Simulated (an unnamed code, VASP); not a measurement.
## Two plane-wave programs on BaO

INCAR

```
PREC = Accurate
ENCUT = 520
EDIFF = 1E-7
ISMEAR = -1
SIGMA = 0.05
LREAL = False
LASPH = True
NELM = 60
ALGO = Normal
ISIF = 2
LWAVE = False
LCHARG = False
GGA = PS
NBANDS = 15
```

File KPOINTS:

```
Automatic mesh
0
Gamma
  8 8 8
```

Contents of POSCAR:

```
BaO
1.0
    0.0000000000      2.8039352617      2.8039352617
    2.8039352617      0.0000000000      2.8039352617
    2.8039352617      2.8039352617      0.0000000000
Ba O
1 1
Direct
    0.0000000000      0.0000000000      0.0000000000
    0.5000000000      0.5000000000      0.5000000000
```

The input input.yaml:

```yaml
crystal:
  lattice:
    - [0.0, 2.8039352617, 2.8039352617]
    - [2.8039352617, 0.0, 2.8039352617]
    - [2.8039352617, 2.8039352617, 0.0]
  atoms:
    - { symbol: Ba, position: [0.0, 0.0, 0.0] }
    - { symbol: O, position: [0.5, 0.5, 0.5] }
hamiltonian:
  xc: pbesol
  pseudopotentials: { kind: paw }
kpoints:
  mp_grid: { grid: [8, 8, 8] }
scf:
  occupations: { method: fermi_dirac, width: 0.05 }
output:
  forces: true
  stress: true
  eigenvalues: true
```

Change from the starting cell: volume scaled by 1.06.

Alike in both runs: task single point; functional PBEsol; k mesh 8 × 8 × 8; occupations fermi-dirac, width 0.05 eV; no spin polarisation.

|  | VASP | unnamed code |
| --- | --- | --- |
| version | VASP 6.6.1 | unnamed code |
| potentials or method | VASP PAW PBE potentials, release 64 (Ba_sv, O) | unnamed-code PAW |
| plane-wave cutoff (eV) | 520 | 420 |
| valence electrons in the cell | 16 | 16 |

```tsv
	VASP	unnamed code	unnamed code less VASP
gap on the k mesh at the Fermi level (eV)	2.00	2.06	+0.062
least direct gap on the mesh (eV)	2.00	2.06	+0.062
pressure (GPa)	-2.8	-4.3	-1.47
```

Caveats: spin-orbit coupling is left out, which moves the levels of the heavy elements; the PAW data sets were made with another functional, which shifts forces and pressure a little (VASP); the PAW data sets come from PBE, with cores solved anew for the run's functional, which leaves a small shift of forces and pressure (unnamed code). A k mesh can miss the band edges.

How long it took:

|  | VASP | unnamed code |
| --- | --- | --- |
| wall time | not given | 0.66 s |
| run on | 1 core | 2 threads |
| processor | AMD EPYC 7R43 (Zen 3) | AMD EPYC 7R43 (Zen 3) |
| launch command | `mpirun -np 1 vasp_std > vasp.out` | `dft run input.yaml --threads 2 --pin off --max-ram 5632MiB --backend cpu --events-out ev --progress --plain --runs-dir out` |

Each run was timed once on a shared host, so it is rough. A time includes anything else that the run computed. The unnamed code was a development build.
